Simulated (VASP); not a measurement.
# TiSi (Cmmm) in VASP: a series of runs

The runs below take TiSi through single point, with PBE.

Everything below comes from runs of VASP 6.6.1. Logs are shortened: lines on timing, memory, paths and dates and some standing lists are left out, and cuts for length are marked.

**1. The structure**

Symmetry: Cmmm, No. 65, orthorhombic system. Conventional cell: a = 3.632 Å, b = 4.235 Å, c = 3.804 Å, α = 90.00°, β = 90.00°, γ = 90.00°. Ti (site symmetry mmm) has 8 Si at 2.63 to 2.85 Å and 4 Ti at 2.79 Å as nearest neighbours. Si (site symmetry mmm) has 8 Ti at 2.63 to 2.85 Å and 4 Si at 2.79 Å as nearest neighbours.

The cell comes from a database or a generator and needn't be the stable form of this composition.

**2. Single point, PBE**

Input file INCAR:

```
ADDGRID = F ; ALGO = Normal
EDIFF = 1E-6 ; ENCUT = 900
GGA = PE ; ISIF = 2
ISMEAR = -1 ; LASPH = T
LCHARG = F ; LREAL = F
LWAVE = F ; NELM = 100
PREC = Accurate ; SIGMA = 0.15
```

Input file KPOINTS:

```
k-points
0
Gamma
  12 12 9
```

Input file POSCAR:

```
TiSi
1.0
    1.8161780000     -2.1176240000      0.0000000000
    1.8161780000      2.1176240000      0.0000000000
    0.0000000000      0.0000000000      3.8039340000
Ti Si
1 1
Direct
    0.4834930000      0.4984350000      0.0139910000
   -0.0019200000      0.0131110000      0.5008130000
```

Potentials or basis: VASP PAW PBE potentials, release 64 (Ti_sv, Si).

Launch:

```sh
$ cat potpaw_PBE.64/Ti_sv/POTCAR potpaw_PBE.64/Si/POTCAR > POTCAR
$ mpirun -np 1 vasp_std > vasp.out
```

OUTCAR:

```text
EDIFF = 1E-6
   ENCUT = 900
   GGA = PE
   ISIF = 2
   ISMEAR = -1
   LASPH = T
   LREAL = F
   NELM = 100
   PREC = Accurate

 Found    650 irreducible k-points:

 Following reciprocal coordinates:
            Coordinates               Weight
  0.000000  0.000000  0.000000      1.000000
  0.083333 -0.000000  0.000000      2.000000
 -0.000000  0.083333  0.000000      2.000000
  0.166667 -0.000000  0.000000      2.000000
 -0.000000  0.166667  0.000000      2.000000
  0.250000 -0.000000  0.000000      2.000000
   k-points           NKPTS =    650   k-points in BZ     NKDIM =    650   number of bands    NBANDS=     12
   number of dos      NEDOS =    301   number of ions     NIONS =      2
   total plane-waves  NPLWV =  31360
   dimension x,y,z NGX =    28 NGY =   28 NGZ =   40
   dimension x,y,z NGXF=    56 NGYF=   56 NGZF=   80
   ions per type =               1   1
   NGX,Y,Z   is equivalent  to a cutoff of  16.69, 16.69, 17.48 a.u.
   NGXF,Y,Z  is equivalent  to a cutoff of  33.37, 33.37, 34.96 a.u.
 SYSTEM =  unknown system
   PREC   = accura    normal or accurate (medium, high low for compatibility)
   ISTART =      0    job   : 0-new  1-cont  2-samecut
   ICHARG =      2    charge: 1-file 2-atom 10-const
   ISPIN  =      1    spin polarized calculation?
   LNONCOLLINEAR =      F non collinear calculations
   LSORBIT =      F    spin-orbit coupling
   LASPH  =      T    aspherical Exc in radial PAW
   ENCUT  =  900.0 eV  66.15 Ry    8.13 a.u.   6.82  6.82  9.30*2*pi/ulx,y,z
   NELM   =    100;   NELMIN=  2; NELMDL= -5     # of ELM steps
   EDIFF  = 0.1E-05   stopping-criterion for ELM
   LREAL  =      F    real-space projection
[... 7 lines left out ...]
   TEBEG  =    0.0;   TEEND  =   0.0 temperature during run
   PSTRESS=    0.0 pullay stress
   NELECT =      16.0000    total number of electrons
   NUPDOWN=      -1.0000    fix difference up-down
   EMIN   =  10.00;   EMAX   =-10.00  energy-range for DOS
   EFERMI =   0.00;   METHOD = LEGACY
   ISMEAR =    -1;   SIGMA  =   0.15  broadening in eV -4-tet -1-fermi 0-gaus
   EFERMI_NEDOS =   21; number of points for ismear=-14 and -15
   IALGO  =     38    algorithm
   IMIX   =      4    mixing-type and parameters
     AMIX     =   0.40;   BMIX     =  1.00
     AMIX_MAG =   1.60;   BMIX_MAG =  1.00
  volume/ion in A,a.u.               =      14.63        98.73
  Fermi-wavevector in a.u.,A,eV,Ry     =   1.338725  2.529824 24.384157  1.792185
  Thomas-Fermi vector in A             =   2.467173
   LORBIT       =      0    0 simple, 1 ext, 2 COOP (PROOUT), +10 PAW based schemes
   GGA     = PE    functional components
   LHFCALC =     F    Hartree Fock is set to
   AEXX    =    0.0000 exact exchange contribution
   IVDW    =     0    specifies the selected vdW correction
   LEPSILON=     F    determine dielectric tensor
   LRPA    =     F    only Hartree local field effects (RPA)
 non-spin polarized calculation
  energy-cutoff  :      900.00
  volume of cell :       29.26
 maximum number of plane-waves:      1812
   NGX = 13   NGY = 13   NGZ = 19

 number of electron      16.0000001 magnetization

 Free energy of the ion-electron system (eV)
  ---------------------------------------------------
  ext. energy  EPLUGINS =         0.00000000
  ---------------------------------------------------
  free energy    TOTEN  =       -14.34588020 eV

  energy without entropy =      -14.25313776  energy(sigma->0) =      -14.29950898

 E-fermi :  10.1196     XC(G=0): -11.7289

 val. band max:       10.1189035537   @ k =   0.3333  -0.4167  -0.1111
 cond. band min:      10.1219625814   @ k =   0.2500  -0.4167  -0.3333
 fundamental gap:      0.0030590277
 Fermi energy:        10.1195642835

 k-point     1 :       0.0000    0.0000    0.0000
  band No.  band energies     occupation
      1     -46.5820      2.00000
      2     -22.9865      2.00000
      3     -22.5808      2.00000
      4     -22.4742      2.00000
      5      -1.6004      2.00000
      6       7.6914      2.00000
      7       8.4804      1.99996
      8       8.9867      1.99895
      9      11.7758      0.00003
     10      12.4563      0.00000
     11      13.0249      0.00000
     12      15.2949      0.00000

 k-point     2 :       0.0833   -0.0000    0.0000
  band No.  band energies     occupation
      1     -46.5774      2.00000
      2     -22.9817      2.00000
      3     -22.6008      2.00000
      4     -22.4898      2.00000
      5      -1.4609      2.00000
      6       7.7944      2.00000
      7       8.3902      1.99998
      8       8.9835      1.99897
      9      11.9020      0.00001
     10      12.4821      0.00000
     11      12.8586      0.00000
     12      14.4894      0.00000

 k-point     3 :      -0.0000    0.0833    0.0000
  band No.  band energies     occupation
      1     -46.5774      2.00000
      2     -22.9817      2.00000
      3     -22.6008      2.00000
      4     -22.4898      2.00000
      5      -1.4609      2.00000
      6       7.7944      2.00000
      7       8.3902      1.99998
      8       8.9835      1.99897
      9      11.9020      0.00001
     10      12.4821      0.00000
     11      12.8586      0.00000
     12      14.4895      0.00000

 k-point     4 :       0.1667   -0.0000    0.0000
  band No.  band energies     occupation
      1     -46.5648      2.00000
      2     -22.9688      2.00000
      3     -22.6824      2.00000
      4     -22.5045      2.00000
      5      -1.0476      2.00000
      6       7.9716      2.00000
      7       8.2236      1.99999
      8       8.8303      1.99963
      9      12.1625      0.00000
     10      12.5092      0.00000
     11      12.6269      0.00000
     12      13.1065      0.00000

 k-point     5 :      -0.0000    0.1667    0.0000
  band No.  band energies     occupation
      1     -46.5648      2.00000
      2     -22.9688      2.00000
      3     -22.6824      2.00000
      4     -22.5045      2.00000
      5      -1.0476      2.00000
      6       7.9716      2.00000
      7       8.2236      1.99999
      8       8.8303      1.99963
      9      12.1625      0.00000
     10      12.5092      0.00000
     11      12.6269      0.00000
     12      13.1065      0.00000

 k-point     6 :       0.2500   -0.0000    0.0000
  band No.  band energies     occupation
      1     -46.5474      2.00000
      2     -22.9510      2.00000
      3     -22.8134      2.00000
      4     -22.5032      2.00000
      5      -0.3746      2.00000
      6       7.6756      2.00000
      7       7.8765      2.00000
      8       8.7115      1.99983
      9      12.1445      0.00000
     10      12.3215      0.00000
     11      12.4962      0.00000
     12      13.1960      0.00000

 [... further k-points ...]
[... 5 lines left out ...]
  --------------------------------------------------------------------------------------
  -------------------------------------------------------------------------------------
  Total        0.1479045      0.0081607      0.1306755     -0.0000205     -0.0001307     -0.0766613
  in kB        8.0988185      0.4468565      7.1554090     -0.0011244     -0.0071542     -4.1977498
  external PRESSURE =       5.2336946 kB  Pullay stress =       0.0000000 kB

 VOLUME and BASIS-vectors are now :
 -----------------------------------------------------------------------------
  energy-cutoff  :      900.00
  volume of cell :       29.26
      direct lattice vectors                 reciprocal lattice vectors
     1.816178000 -2.117624000  0.000000000     0.275303412 -0.236113682  0.000000000
     1.816178000  2.117624000  0.000000000     0.275303412  0.236113682  0.000000000
     0.000000000  0.000000000  3.803934000     0.000000000  0.000000000  0.262885739

 POSITION                                       TOTAL-FORCE (eV/Angst)
 -----------------------------------------------------------------------------------
      1.78336      0.03164      0.05322         0.332083      0.000212     -0.414710
      1.83650     -2.08579      1.90506        -0.332083     -0.000212      0.414710
 -----------------------------------------------------------------------------------
    total drift:                               -0.000004      0.000054      0.000117

  FREE ENERGIE OF THE ION-ELECTRON SYSTEM (eV)
  ---------------------------------------------------
  free  energy   TOTEN  =       -14.3458802044 eV

  energy  without entropy=      -14.2531377615  energy(sigma->0) =      -14.29950898
```

Wall time 2.9 min (1 thread of Intel Xeon 6975P-C (Granite Rapids), shared host); peak memory 0.65 GiB.

The run converged, but some of its settings lie outside the range that counts as converged, so its numbers aren't taken as properties of the crystal.

Results:

| Property | Result |
| --- | --- |
| Free energy | -14.3459 eV |
| Pressure | 0.5 GPa |
| Largest force | 0.531 eV/Å |
| Band gap on the k mesh | none (metal or under the smearing width) |

**3. Single point, PBE**

INCAR: that of step 2 with these lines changed.

```diff
@@ -1,3 +1,3 @@
 ADDGRID = F ; ALGO = Normal
-EDIFF = 1E-6 ; ENCUT = 900
+EDIFF = 1E-6 ; ENCUT = 460
 GGA = PE ; ISIF = 2
```

Input file KPOINTS:

```
k-points
0
Gamma
  17 17 13
```

Input file POSCAR:

```
TiSi
1.0
    1.8161780000     -2.1176240000      0.0000000000
    1.8161780000      2.1176240000      0.0000000000
    0.0000000000      0.0000000000      3.8039340000
Ti Si
1 1
Direct
    0.5000000000      0.5000000000      0.0000000000
    0.0000000000      0.0000000000      0.5000000000
```

Potentials or basis: VASP PAW PBE potentials, release 64 (Ti_sv, Si).

Launch:

```sh
$ cat potpaw_PBE.64/Ti_sv/POTCAR potpaw_PBE.64/Si/POTCAR > POTCAR
$ mpirun -np 1 vasp_std > vasp.out
```

It took 55 s on 1 thread of Intel Xeon 6975P-C (Granite Rapids), shared host; peak memory 0.29 GiB.

The run converged, but some of its settings lie outside the range that counts as converged, so its numbers aren't taken as properties of the crystal.

What came out:

* Free energy: -14.3629 eV
* Pressure: 0.1 GPa
* Band gap on the k mesh: none (metal or under the smearing width)

**4. The reference run**

An earlier run on the cell as given: functional PBEsol; potentials or basis VASP PAW PBE potentials, release 64 (Ti_sv, Si); cutoff 520 eV; k mesh 10 × 10 × 7; occupations fermi-dirac, width 0.05 eV; no spin polarisation.

- Pressure: -4.3 GPa
- Band gap on the k mesh: none (metal or under the smearing width)
